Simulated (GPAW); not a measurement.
# TiAs (P6_3/mmc) in GPAW: further runs, part 2 of 2

GPAW 26.7.0.

## Step 3: Relaxation of cell and atoms, PBEsol, target pressure 2 GPa, at which the enthalpy is minimised

Contents of run.py:

```python
from ase import Atoms
from ase.filters import FrechetCellFilter
from ase.io import write
from ase.optimize import BFGS
from ase.units import GPa
from gpaw import GPAW, PW, setup_paths

setup_paths.insert(0, '.')

atoms = Atoms(['As', 'As', 'Ti', 'Ti'],
              cell=[[3.6801875022, 0.0, 0.0],
                    [-1.8400937511, 3.1871358676, 0.0],
                    [0.0, 0.0, 6.02366704]],
              scaled_positions=[[0.3333333333, 0.6666666667, 0.25],
                                [0.6666666667, 0.3333333333, 0.75],
                                [0.0, 0.0, 0.0],
                                [0.0, 0.0, 0.5]],
              pbc=True)

calc = GPAW(mode=PW(600),
            xc='PBEsol',
            kpts={'size': (6, 6, 3), 'gamma': True},
            occupations={'name': 'fermi-dirac', 'width': 0.05},
            nbands=33,
            convergence={'density': 1e-05, 'forces': 0.0001},
            maxiter=150,
            txt='gpaw.txt')
atoms.calc = calc
opt = BFGS(FrechetCellFilter(atoms, scalar_pressure=2 * GPa), trajectory='relax.traj', logfile='-')
done = opt.run(fmax=0.02, steps=60)
calc.write('gs.gpw')
write('result.traj', atoms)
print('Converged:', done)
print('Cell:', atoms.cell.cellpar().round(4))
print('Volume:', round(atoms.get_volume(), 4))
print(atoms.get_scaled_positions().round(5))
```

Potentials or basis: PAW data sets generated in the run's folder for this functional, pw.

Launch:

```sh
gpaw-setup -f PBEsol As Ti
OMP_NUM_THREADS=1 python run.py
```

gpaw.txt:

```text
__  _  _
 | _ |_)|_||  |
 |__||  | ||/\| - 26.7.0

Input parameters:
  mode=PW(ecut=600.0),
  convergence={'density': 1e-05, 'forces': 0.0001},
  kpts=MonkhorstPack(size=(6, 6, 3), gamma=True),
  maxiter=150,
  nbands=33,
  occupations=Occupations(name='fermi-dirac', width=0.05),
  xc=XC(name='PBEsol')

Diagonalizing LCAO Hamiltonian
Converting LCAO to pw mode

            As

       Tis

       Ti

Atoms  # Å, Bohr magnetons
|   | symbol |         x |        y |        z |    initial magnetic moments |
|---|--------|-----------|----------|----------|-----------------------------|
| 0 |     As | -0.000000 | 2.124757 | 1.505917 | ( 0.0000,  0.0000,  0.0000) |
| 1 |     As |  1.840094 | 1.062379 | 4.517750 | ( 0.0000,  0.0000,  0.0000) |
| 2 |     Ti |  0.000000 | 0.000000 | 0.000000 | ( 0.0000,  0.0000,  0.0000) |
| 3 |     Ti |  0.000000 | 0.000000 | 3.011834 | ( 0.0000,  0.0000,  0.0000) |

Unit cell  # Å
| periodic |         x |        y |        z |  lengths |     angles |
|----------|-----------|----------|----------|----------|------------|
|      yes |  3.680188 | 0.000000 | 0.000000 | 3.680188 |  90.000000 |
|      yes | -1.840094 | 3.187136 | 0.000000 | 3.680188 |  90.000000 |
|      yes |  0.000000 | 0.000000 | 6.023667 | 6.023667 | 120.000000 |

Number of symmetries: 12
Symmetry operations  # r_c * U_cc + t_c -> r_c
|    | kind |            matrix            |
|----|------|------------------------------|
|  0 |  σ   |  1, 1, 0,  0,-1, 0,  0, 0, 1 |
|  1 |  S6  |  1, 1, 0, -1, 0, 0,  0, 0,-1 |
|  2 |  E   |  1, 0, 0,  0, 1, 0,  0, 0, 1 |
|  3 |  C2  |  1, 0, 0, -1,-1, 0,  0, 0,-1 |
|  4 |  C2  |  0, 1, 0,  1, 0, 0,  0, 0,-1 |
|  5 |  C3  |  0, 1, 0, -1,-1, 0,  0, 0, 1 |
|  6 |  S6  |  0,-1, 0,  1, 1, 0,  0, 0,-1 |
|  7 |  σ   |  0,-1, 0, -1, 0, 0,  0, 0, 1 |
|  8 |  σ   | -1, 0, 0,  1, 1, 0,  0, 0, 1 |
|  9 |  i   | -1, 0, 0,  0,-1, 0,  0, 0,-1 |
| 10 |  C3  | -1,-1, 0,  1, 0, 0,  0, 0, 1 |
| 11 |  C2  | -1,-1, 0,  0, 1, 0,  0, 0,-1 |
[... 192 lines left out ...]
No gap
No difference between direct/indirect transitions

Stress tensor  # eV/Ang^3
|        x |        y |        z |
|----------|----------|----------|
| 0.022185 | 0.000000 | 0.000000 |
| 0.000000 | 0.022185 | 0.000000 |
| 0.000000 | 0.000000 | 0.020566 |

Forces  # eV/Ang
|        x |       y |        z |
|----------|---------|----------|
| -0.00000 | 0.00000 | -0.00000 |  # As   0
| -0.00000 | 0.00000 |  0.00000 |  # As   1
|  0.00000 | 0.00000 |  0.00000 |  # Ti   2
|  0.00000 | 0.00000 |  0.00000 |  # Ti   3

Interpolating wave functions to new cell

            As

       Tis

       Ti

Atoms  # Å, Bohr magnetons
|   | symbol |         x |         y |        z |    initial magnetic moments |
|---|--------|-----------|-----------|----------|-----------------------------|
| 0 |     As | -0.000000 |  2.120116 | 1.502780 | ( 0.0000,  0.0000,  0.0000) |
| 1 |     As |  1.836074 |  1.060058 | 4.508341 | ( 0.0000,  0.0000,  0.0000) |
| 2 |     Ti |  0.000000 | -0.000000 | 0.000000 | ( 0.0000,  0.0000,  0.0000) |
| 3 |     Ti |  0.000000 |  0.000000 | 3.005561 | ( 0.0000,  0.0000,  0.0000) |

Unit cell  # Å
| periodic |         x |        y |        z |  lengths |     angles |
|----------|-----------|----------|----------|----------|------------|
|      yes |  3.672148 | 0.000000 | 0.000000 | 3.672148 |  90.000000 |
|      yes | -1.836074 | 3.180173 | 0.000000 | 3.672148 |  90.000000 |
|      yes |  0.000000 | 0.000000 | 6.011122 | 6.011122 | 120.000000 |

Number of symmetries: 12
Symmetry operations  # r_c * U_cc + t_c -> r_c
|    | kind |            matrix            |
|----|------|------------------------------|
|  0 |  σ   |  1, 1, 0,  0,-1, 0,  0, 0, 1 |
|  1 |  S6  |  1, 1, 0, -1, 0, 0,  0, 0,-1 |
|  2 |  E   |  1, 0, 0,  0, 1, 0,  0, 0, 1 |
|  3 |  C2  |  1, 0, 0, -1,-1, 0,  0, 0,-1 |
|  4 |  C2  |  0, 1, 0,  1, 0, 0,  0, 0,-1 |
|  5 |  C3  |  0, 1, 0, -1,-1, 0,  0, 0, 1 |
|  6 |  S6  |  0,-1, 0,  1, 1, 0,  0, 0,-1 |
|  7 |  σ   |  0,-1, 0, -1, 0, 0,  0, 0, 1 |
|  8 |  σ   | -1, 0, 0,  1, 1, 0,  0, 0, 1 |
|  9 |  i   | -1, 0, 0,  0,-1, 0,  0, 0,-1 |
| 10 |  C3  | -1,-1, 0,  1, 0, 0,  0, 0, 1 |
| 11 |  C2  | -1,-1, 0,  0, 1, 0,  0, 0,-1 |
[... 134 lines left out ...]
SCF iterations
|iter     | |      energy | eigst |  dens |force |
|---------|-|-------------|-------|-------|------|
|iter:   1| |  -28.381193 | -2.34 |       |      |
|iter:   2| |  -28.380396 | -4.46 | -2.38 |      |
|iter:   3| |  -28.377878c| -3.97 | -2.43 |      |
|iter:   4| |  -28.377695c| -5.13 | -2.98 |      |
|iter:   5| |  -28.377677c| -5.91 | -3.43 |      |
|iter:   6| |  -28.377688c| -6.52 | -3.79 |      |
|iter:   7| |  -28.377677c| -7.30 | -3.57 |      |
|iter:   8| |  -28.377677c| -8.27c| -4.75 |      |
|iter:   9| |  -28.377677c| -8.69c| -5.00 |      |
|iter:  10| |  -28.377677c| -9.36c| -6.00c|      |
|iter:  11| |  -28.377677c|-10.10c| -6.64c|-5.44c|

Converged in 11 steps
Energy contributions relative to reference atoms: (reference = -169314.381454)

Energy contributions:
  Kinetic:          38.234383
  Coulomb:         -36.647188
  Zero:             -0.043183
  External:          0.000000
  Xc:              -29.910949
  Entropy:          -0.021477
  Spinorbit:         0.000000
  ----------------------------
  Free energy:     -28.388415
  Extrapolated:    -28.377677

dipole moment: (-11.701257, -20.267171, -19.154377)  # |e|*Ang

Fermi level: 8.644
Eigenvalues  # (at kpt = [0.000, 0.000, 0.000])
| band index |      eig [eV] | occ [0-2] |
|------------|---------------|-----------|
|          0 |       -48.482 |     2.000 |
|        ... |               |           |
|         10 |         2.581 |     2.000 |
|         11 |         5.718 |     2.000 |
|         12 |         5.718 |     2.000 |
|         13 |         7.234 |     2.000 |
|         14 |         8.379 |     1.990 |
|         15 |         8.379 |     1.990 |
[... 285 lines left out ...]
       Ti

Atoms  # Å, Bohr magnetons
|   | symbol |         x |         y |         z |    initial magnetic moments |
|---|--------|-----------|-----------|-----------|-----------------------------|
| 0 |     As | -0.000000 |  2.093351 |  1.485961 | ( 0.0000,  0.0000,  0.0000) |
| 1 |     As |  1.812895 |  1.046675 |  4.457882 | ( 0.0000,  0.0000,  0.0000) |
| 2 |     Ti |  0.000000 | -0.000000 | -0.000000 | ( 0.0000,  0.0000,  0.0000) |
| 3 |     Ti | -0.000000 |  0.000000 |  2.971921 | ( 0.0000,  0.0000,  0.0000) |

Unit cell  # Å
| periodic |         x |        y |         z |  lengths |     angles |
|----------|-----------|----------|-----------|----------|------------|
|      yes |  3.625790 | 0.000000 |  0.000000 | 3.625790 |  90.000000 |
|      yes | -1.812895 | 3.140026 | -0.000000 | 3.625790 |  90.000000 |
|      yes | -0.000000 | 0.000000 |  5.943843 | 5.943843 | 120.000000 |

Number of symmetries: 12
Symmetry operations  # r_c * U_cc + t_c -> r_c
|    | kind |            matrix            |
|----|------|------------------------------|
|  0 |  σ   |  1, 1, 0,  0,-1, 0,  0, 0, 1 |
|  1 |  S6  |  1, 1, 0, -1, 0, 0,  0, 0,-1 |
|  2 |  E   |  1, 0, 0,  0, 1, 0,  0, 0, 1 |
|  3 |  C2  |  1, 0, 0, -1,-1, 0,  0, 0,-1 |
|  4 |  C2  |  0, 1, 0,  1, 0, 0,  0, 0,-1 |
|  5 |  C3  |  0, 1, 0, -1,-1, 0,  0, 0, 1 |
|  6 |  S6  |  0,-1, 0,  1, 1, 0,  0, 0,-1 |
|  7 |  σ   |  0,-1, 0, -1, 0, 0,  0, 0, 1 |
|  8 |  σ   | -1, 0, 0,  1, 1, 0,  0, 0, 1 |
|  9 |  i   | -1, 0, 0,  0,-1, 0,  0, 0,-1 |
| 10 |  C3  | -1,-1, 0,  1, 0, 0,  0, 0, 1 |
| 11 |  C2  | -1,-1, 0,  0, 1, 0,  0, 0,-1 |
[... 1425 lines left out ...]
Stress tensor  # eV/Ang^3
|         x |         y |         z |
|-----------|-----------|-----------|
| -0.012217 | -0.000000 |  0.000000 |
| -0.000000 | -0.012217 | -0.000000 |
|  0.000000 | -0.000000 | -0.011971 |

Forces  # eV/Ang
|        x |        y |        z |
|----------|----------|----------|
| -0.00000 | -0.00000 |  0.00000 |  # As   0
|  0.00000 |  0.00000 | -0.00000 |  # As   1
| -0.00000 |  0.00000 |  0.00000 |  # Ti   2
|  0.00000 |  0.00000 |  0.00000 |  # Ti   3

# Writing to gs.gpw (mode='')
```

Results:

| Quantity | Value |
| --- | --- |
| Free energy | -28.3893 eV |
| Relaxed volume | 16.89 Å³/atom |
| Relaxed cell | a = 3.605 Å, b = 3.605 Å, c = 6.005 Å, α = 90.00°, β = 90.00°, γ = 120.00° |
| Space group after relaxing (to 0.05 Å) | P6_3/mmc (No. 194) |
| Energy change on relaxing (the enthalpy is what falls) | -2.0 meV/atom |
| Ionic steps | 9 |
| Pressure after relaxing | 1.9 GPa |
| Band gap on the k mesh | none (metal or under the smearing width) |

Step by step:
```
step  energy change (eV)  largest force (eV/Å)  pressure (GPa)  volume (Å³)
   1              0.0000                0.0000           -3.47        70.65
   2             -0.0074                0.0000           -2.71        70.20
   3             -0.0057                0.0000            2.27        67.55
   4             -0.0078                0.0000            2.01        67.67
   5             -0.0091                0.0000            1.85        67.74
   6             -0.0112                0.0000            1.57        67.85
   7             -0.0114                0.0000            1.52        67.83
   8             -0.0096                0.0000            1.74        67.68
   9             -0.0082                0.0000            1.94        67.58
```

Final structure:
```cif
data_structure
_symmetry_space_group_name_H-M 'P 1'
_symmetry_Int_Tables_number 1
_cell_length_a 3.6049
_cell_length_b 3.6049
_cell_length_c 6.0047
_cell_angle_alpha 90.000
_cell_angle_beta 90.000
_cell_angle_gamma 120.000
_cell_volume 67.58
loop_
_atom_site_label
_atom_site_type_symbol
_atom_site_fract_x
_atom_site_fract_y
_atom_site_fract_z
_atom_site_occupancy
As1 As 0.33333 0.66667 0.25000 1
As2 As 0.66667 0.33333 0.75000 1
Ti1 Ti 0.00000 0.00000 0.00000 1
Ti2 Ti 0.00000 0.00000 0.50000 1
```

Caveat: the real-space grid changes only in steps as the cell moves.
